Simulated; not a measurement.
## A sublattice moved along a line in SiO2

These are results of an electronic-structure code, DFT PBE, scalar-relativistic, plane waves, PAW, not measurements. Cutoff 420 eV, Γ-centred 6×6×4 k-points, Gaussian smearing of 0.05 eV. No spin polarisation. Energies are free energies at this smearing, counted from the undisturbed cell; pressure is positive in compression.

The starting cell (relaxed at this level; this form isn't the usual structure):

```
Si O
1.0
     5.10490    0.00000    0.00000
    -2.55245    4.42097    0.00000
     0.00000    0.00000    5.58469
Si O
3 6
Direct
  0.50000 0.00000 0.00000
  0.50000 0.50000 0.33333
  0.00000 0.50000 0.66667
  0.41593 0.20796 0.16667
  0.20796 0.41593 0.50000
  0.79204 0.20796 0.83333
  0.58407 0.79204 0.16667
  0.79204 0.58407 0.50000
  0.20796 0.79204 0.83333
```

Every Si atom is moved by x along the Cartesian unit vector (0.707, -0.707, 0.000); the cell and all other atoms stay fixed.

| x (Å) | ΔE (meV/cell) |
| --- | --- |
| -0.5000 | 13958.0 |
| -0.2500 | 3186.9 |
| 0.0000 | 0.0 |
| 0.0625 | 191.4 |
| 0.1250 | 772.0 |
| 0.1875 | 1760.9 |
| 0.3125 | 5085.7 |
| 0.3750 | 7494.0 |
| 0.4375 | 10444.5 |

Problem. Predict the gap on the mesh (eV) at each point.

Solution.
```
  x (Å) gap on the mesh (eV)
-0.5000                  4.14
-0.2500                  5.20
 0.0000                  5.55
 0.0625                  5.53
 0.1250                  5.47
 0.1875                  5.36
 0.3125                  5.00
 0.3750                  4.76
 0.4375                  4.47
```

Timing: 9 of the runs behind this (PBE single point; inputs of 9 atoms) took 5.2 to 23 s of wall time each (median 15 s), on 2 threads of Arm Neoverse V1. Launch command: `dft run input.yaml --threads 2 --pin off --max-ram 5120MiB --backend cpu --events-out ev --progress --plain --runs-dir out`. The hosts were shared, so the times are rough. The program was a development build.
